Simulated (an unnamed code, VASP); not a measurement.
**CuI (Marshite) in VASP and in the unnamed code**

The input INCAR:

```
PREC = Accurate
ENCUT = 600
EDIFF = 1E-6
ISMEAR = -1
SIGMA = 0.05
LREAL = False
LASPH = True
NELM = 80
ALGO = Normal
ISIF = 3
LWAVE = False
LCHARG = False
GGA = RP
IVDW = 12
IBRION = 2
NSW = 80
EDIFFG = -0.02
```

Contents of KPOINTS:

```
regular mesh
0
Gamma
  8 8 8
```

Contents of POSCAR:

```
CuI
1.0
    0.0000000000      3.0315000000      3.0315000000
    3.0315000000      0.0000000000      3.0315000000
    3.0315000000      3.0315000000      0.0000000000
I Cu
1 1
Direct
    0.0000000000      0.0000000000      0.0000000000
    0.7500000000      0.7500000000      0.7500000000
```

input.yaml

```yaml
crystal:
  lattice:
    - [0.0, 3.0315, 3.0315]
    - [3.0315, 0.0, 3.0315]
    - [3.0315, 3.0315, 0.0]
  atoms:
    - { symbol: I, position: [0.0, 0.0, 0.0] }
    - { symbol: Cu, position: [0.75, 0.75, 0.75] }
kpoints:
  mp_grid: { grid: [8, 8, 8] }
scf:
  occupations: { method: fermi_dirac, width: 0.05 }
hamiltonian:
  xc: rpbe
  dispersion: d3bj
  pseudopotentials: { kind: all_electron, lapw: { basis_error: 0.001 } }
output:
  forces: true
  stress: true
relax:
  f_tol: 0.02
  max_steps: 60
  cell: {}
```

Alike in both runs: task relaxation of cell and atoms; functional RPBE; dispersion D3(BJ); k mesh 8 × 8 × 8; occupations fermi-dirac, width 0.05 eV; no spin polarisation.

|  | VASP | unnamed code |
| --- | --- | --- |
| version | VASP 6.6.1 | unnamed code |
| potentials or method | VASP PAW PBE potentials, release 64 (I, Cu) | all-electron LAPW, scalar-relativistic |
| plane-wave cutoff (eV) | 600 | see its input |

The unnamed code gave:

- relaxed volume (Å³/atom): 23.64
- relaxed cell length with the largest relative difference (Å): 4.059
- energy change over the relaxation (meV/atom): -108

Which values does VASP return?

Relaxed volume (Å³/atom): 23.68; relaxed cell length with the largest relative difference (Å): 4.061; energy change over the relaxation (meV/atom): -107.

The unnamed code ran all-electron here, so the differences hold the error of VASP's frozen core and of both bases.

Caveats: the volume moved by over 15 %; spin-orbit coupling is left out, which moves the levels of the heavy elements; the volume moved by -15 % from the deposited cell, more than functionals usually miss; the PAW data sets were made with another functional, which shifts forces and pressure a little (VASP). RPBE gaps usually lie below the measured ones, often by a third to a half.

Run times:

|  | VASP | unnamed code |
| --- | --- | --- |
| wall time | not given | 66 s |
| run on | 1 core | 1 thread |
| processor | Intel Xeon 6975P-C (Granite Rapids) | Arm Neoverse V1 |
| launch command | `mpirun -np 1 vasp_std > vasp.out` | `dft run input.yaml --threads 1 --pin off --max-ram 3072MiB --backend cpu --events-out ev --progress --plain --runs-dir out` |

Each time is that of a single run on a shared host, so it is rough. The unnamed code's time covers its whole relaxation, of 5 steps. The unnamed code was a development build.
